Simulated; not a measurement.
Point defect: S on a Zn site in ZnS

Level of theory: DFT PBE, scalar-relativistic, plane waves, PAW. Settings: 420 eV cutoff, 2×2×2 k-mesh, Gaussian smearing of 0.01 eV, collinear spin in charge +1 alone.

Host crystal, relaxed:

```xyz
6
Lattice="1.9231 1.1103 9.4493 -1.9231 1.1103 9.4493 0.0000 -2.2206 9.4493" Properties=species:S:1:pos:R:3 pbc="T T T"
Zn    0.0000    0.0000   28.3469
Zn    0.0000    0.0000    6.3004
Zn    0.0000    0.0000   12.6015
S     0.0000    0.0000    2.3612
S     0.0000    0.0000   14.9635
S     0.0000    0.0000    8.6582
```

Supercell of 30 atoms, rows in host cell vectors: 1 -2 1; 0 -1 0; 3 -1 -2. Atoms relax at the host's cell from a start displaced at random by 0.05 Å near the defect, so other minima may exist. The cell is small, so energies carry finite-size errors of tenths of an eV. The host's Kohn–Sham gap is 2.06 eV. Atoms are taken from and returned to the elements' standard states. Charged cells are corrected for image charges with the computed static dielectric tensor (mean 9.3) and aligned with the host's potential at far atoms (alignment terms reach 0.26 eV). No band-filling term is added, and the Fermi level counts from the host's valence band top.

Defect: S on a Zn site set at (0.000, 0.000, 0.000) of the host cell. In charge 0 some atom moved by up to 0.8 Å, so the relaxed defect can differ in kind from the start. Before relaxation its nearest neighbours are 4 S at 2.36 Å.

```json
{"charge": "+2", "E_f at the valence band top (eV)": "3.84", "over the neutral state (eV)": "0.01", "moment (μB)": "0.00", "largest move (Å)": "0.17", "atoms near the site": "1 S at 2.15 Å, 1 S at 2.16 Å, 1 S at 2.62 Å, 1 S at 2.63 Å"}
{"charge": "+1", "E_f at the valence band top (eV)": "3.65", "over the neutral state (eV)": "-0.18", "moment (μB)": "1.00", "largest move (Å)": "0.47", "atoms near the site": "1 S at 2.19 Å, 1 S at 2.24 Å, 1 S at 2.59 Å, 1 S at 2.93 Å"}
{"charge": "0", "E_f at the valence band top (eV)": "3.83", "over the neutral state (eV)": "0.00", "moment (μB)": "0.00", "largest move (Å)": "0.82", "atoms near the site": "1 S at 2.29 Å, 1 S at 2.35 Å, 1 S at 2.40 Å"}
```

Among the charges computed the stable one is +1 at the valence band top, changing to 0 at 0.18 eV. In charge +2 the extra carrier would gain by moving to a band edge of the host, so it isn't bound in the gap. Other sites of the defect weren't tried.

Cost: 6 of the runs behind this (inputs of 2 to 32 atoms) took 10 s to 10 min of wall time each (median 89 s), on 1 to 10 threads of various Arm Neoverse and Intel Xeon processors (where recorded). For example: PBE single point, 16 s on 4 threads; PBE relaxation (3 runs), 2.6 to 10 min each on 4 threads. Launch command of the longest: `dft run input.yaml --threads 4 --pin off --max-ram 10240MiB --backend cpu --events-out ev --progress --plain --runs-dir out`. Each time covers all that its run computed. Some machines were shared, and the program was a development build.
